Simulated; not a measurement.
**NaBi (P4/mmm): elastic constants by finite strains**

Level of theory: PBEsol, all-electron LAPW, scalar-relativistic.

The cell comes from a PAW relaxation under the same functional.

The structure is one entry of a database and needn't be the stable phase.

Command line:

```sh
dft run input.yaml --threads 1 --pin off --max-ram 2560MiB --backend cpu --events-out ev --progress --plain --runs-dir out
```

input.yaml:

```yaml
crystal:
  lattice:
    - [3.36517093566, 0.0, 0.0]
    - [0.0, 3.36517093566, 0.0]
    - [0.0, 0.0, 4.89501734433]
  atoms:
    - { symbol: Na, position: [0.5, 0.5, 0.5] }
    - { symbol: Bi, position: [0.0, 0.0, 0.0] }
kpoints:
  mp_grid: { grid: [12, 12, 10] }
scf:
  occupations: { method: fermi_dirac, width: 0.05 }
hamiltonian:
  xc: pbesol
  pseudopotentials: { kind: all_electron, lapw: { basis_error: 0.0005 } }
elastic:
  mode: relaxed_ion
  stencil: two_point
  amplitude: 0.005
```

The program printed:

```
Warning: RAYON_NUM_THREADS=1 ignored (pool sized by the plan → 1); use --threads N
LAPW: plane waves up to 7.188 Å⁻¹, error target 5.0e-4 eV per atom; small_component_spin mean_spin; Na in spheres of 1.632 Å, 9 of its electrons in bands, Dirac shells []; Bi in spheres of 1.632 Å, 37 of its electrons in bands, ...
Engine: dft, aarch64-unknown-linux-gnu
Pseudopotentials: kind: all_electron
Pseudopotential: Na, LAPW, valence charge 9, lapw/all_electron/scalar/gaussian/Na, Koelling and Harmon's equation, gaussian nucleus
Pseudopotential: Bi, LAPW, valence charge 37, lapw/all_electron/scalar/gaussian/Bi, Koelling and Harmon's equation, gaussian nucleus
Functional definition: PBEsol
  exchange = pbesol_x
  correlation = pbesol_c
Crystal: 2 atoms, lattice volume = 55.433 Å³
Basis set: ecut = 196.84552639925033 eV, 343 PW (Γ), exchange–correlation at level 2
Bands: 28, of which v1, the nominal top of the filled ones, is band 23 counted from 1 (22 counted from 0)
Symmetry: 16 space group operations
Space group: P4/mmm (ITA 123), of the structure as read, at distance tolerance 3.8e-5 Å
k-points: 168 of 1440
Non-local potential: Na, projectors of the file, none
Non-local potential: Bi, projectors of the file, none
Initial density: superposition of atomic densities (chi_scale 0.1, normalization cell, long waves kept (reshape's long-wave potential 0.00 eV rms))
Initial wavefunctions: plane waves of lowest kinetic energy (no species holds an atomic orbital)
Functional: x = pbesol(κ = 0.804, μ = 0.12345679012345678), c = pbesol(β = 0.046)
iter 1 solved again at ethr=1.43e-4 eV; its pass at ethr=1.00e-1 eV (dr2=6.58e-2 eV) is discarded
SCF iter   1: F=—  HF=-589961.680008 eV  |F-HF|=—  |Δ(HF+E_count)|=         —  Δρ=8.32e-3  dr2=6.60e-2  ethr=1.43e-4  ⟨swp⟩=3.0  Hψ=30640  notcnv=0
preconditioner: auto → LDOS  [metal: Δε(μ)=0.058 eV  Ē_g=23.169 eV  σ=0.050 eV  W_gap=0.27  n_scr=20 (ndim 8)  ℏωp=23.4 eV  f_vac=0.044  D(μ)=0.53/eV (n_scr^D=2)  β→1.0]
[... 143 lines left out ...]
        11.321     82.891     13.832     -0.000      0.000     -0.000
        13.826     13.826     54.478      0.000      0.000      0.000
         0.000     -0.000      0.000     11.464      0.000      0.000
         0.000     -0.000     -0.000      0.000     11.464      0.000
         0.000     -0.000     -0.000      0.000      0.000     11.115
  reference stress σ⁰ (GPa):     -0.036     -0.036     -0.035     -0.000     -0.000     -0.000
  no Pulay correction (none for the plane-wave cutoff is built on LAPW): the batch's stresses and constants are at fixed plane waves
  C* (energy form; C + prestress term) asymmetry max|C*_kj − C*_jk| = 4.399e-3 GPa — a small one proves nothing (zero by symmetry where the batch's group is 432, −43m or m−3m); a large one is finite-difference/SCF noise where ...
  moduli (Voigt/Reuss/Hill, GPa): K = 33.14/32.13/32.63   G = 18.89/14.96/16.93   E = 43.30   ν = 0.279
  mechanically stable: yes (min eigenvalue of sym C = 11.12 GPa)
  where every solve meets its electron count the energy-path curvature estimates C_jj along a normal strain and C_jj − ¼(σ⁰_aa + σ⁰_bb) along a shear (ab), closely only under elastic.basis: deformed
  strain η (Voigt 11):  stress-route row diagonal C_11 = 82.89 GPa, energy-path curvature d²(F+E_count)/dδ²/Ω₀ = 82.88 GPa
         δ    σ_11 (GPa)             F (eV)   n_scf  n_hpsi   n_pw
    -5.000e-3      -0.4683     -589961.6449935       7  238570    366   relax 0 steps, max|allowed force component| 9.24e-32 eV/Å
     5.000e-3       0.3606     -589961.6451396       7  238609    366   relax 0 steps, max|allowed force component| 2.22e-31 eV/Å
  strain η (Voigt 33):  stress-route row diagonal C_33 = 54.48 GPa, energy-path curvature d²(F+E_count)/dδ²/Ω₀ = 54.49 GPa
         δ    σ_33 (GPa)             F (eV)   n_scf  n_hpsi   n_pw
    -5.000e-3      -0.3092     -589961.6451281       8  148821    366   relax 0 steps, max|allowed force component| 1.04e-30 eV/Å
     5.000e-3       0.2355     -589961.6452505       8  148895    366   relax 0 steps, max|allowed force component| 4.93e-32 eV/Å
  strain η (Voigt 23):  stress-route row diagonal C_44 = 11.46 GPa, energy-path curvature d²(F+E_count)/dδ²/Ω₀ = 11.48 GPa
         δ    σ_23 (GPa)             F (eV)   n_scf  n_hpsi   n_pw
    -5.000e-3      -0.0573     -589961.6453753       8  385184    366   relax 0 steps, max|allowed force component| 0.00e0 eV/Å
     5.000e-3       0.0573     -589961.6453753       7  349484    366   relax 0 steps, max|allowed force component| 0.00e0 eV/Å
  strain η (Voigt 12):  stress-route row diagonal C_66 = 11.12 GPa, energy-path curvature d²(F+E_count)/dδ²/Ω₀ = 11.15 GPa
         δ    σ_12 (GPa)             F (eV)   n_scf  n_hpsi   n_pw
    -5.000e-3      -0.0556     -589961.6453767       7  212582    366   relax 0 steps, max|allowed force component| 4.44e-31 eV/Å
     5.000e-3       0.0556     -589961.6453767       7  212176    366   relax 0 steps, max|allowed force component| 2.47e-31 eV/Å
```

The calculation finished and met its thresholds.

**Elastic constants**

Elastic constants of a crystal by Kohn-Sham DFT: slopes of the stress over finite engineering strains of the given cell, Voigt indices, Cartesian axes as in the input.

| Item | Value |
| --- | --- |
| Pressure at rest | 0.036 GPa |
| Least elastic eigenvalue | 11.12 GPa |
| Elastically stable | yes |

| index | elastic (GPa) |
| --- | --- |
| 11 | 82.89 |
| 12 | 11.32 |
| 13 | 13.83 |
| 33 | 54.48 |
| 44 | 11.46 |
| 66 | 11.12 |

**Strained cells**

Stress of each strained cell less that at rest, tension positive.

```csv
strain component,strain,stress xx (GPa),stress yy (GPa),stress zz (GPa),stress yz (GPa),stress xz (GPa),stress xy (GPa),relaxation steps
xx,-0.005,-0.4319,-0.0561,-0.0665,0,0,0,0
xx,0.005,0.397,0.0571,0.0718,0,0,0,0
zz,-0.005,-0.072,-0.072,-0.2745,0,0,0,0
zz,0.005,0.0663,0.0663,0.2702,0,0,0,0
yz,-0.005,-0.0007,-0.0002,-0.001,-0.0573,0,0,0
yz,0.005,-0.0007,-0.0002,-0.001,0.0573,0,0,0
xy,-0.005,-0.0005,-0.0005,-0.0005,0,0,-0.0556,0
xy,0.005,-0.0005,-0.0005,-0.0005,0,0,0.0556,0
```

Elastic moduli:

Hill averages of a grain aggregate, Debye temperature from the mean sound speed over directions.

```
Bulk modulus                     : 32.63 GPa
Shear modulus                    : 16.93 GPa
Young modulus                    : 43.3 GPa
Poisson ratio                    : 0.2789
Bulk over shear modulus          : 1.928
Elastic anisotropy index         : 1.346
Least young modulus              : 30.4 GPa
Largest young modulus            : 78.61 GPa
Longitudinal sound speed         : 2818 m/s
Transverse sound speed           : 1561 m/s
Elastic debye temperature        : 166.3 K
Linear compressibility (x, y, z) : 8.558, 8.558, 14.01 1/TPa
```

Known limits: responses of metals move with mesh and smearing; no spin-orbit coupling on heavy atoms; the softest shear constant rests on one k mesh, and a soft shear can herald a distortion on cooling; elastic stability says nothing of phonons or of other phases.

Cost: 7.2 min on 1 thread of Arm Neoverse V2, on a shared host, peak memory 1.5 GiB.
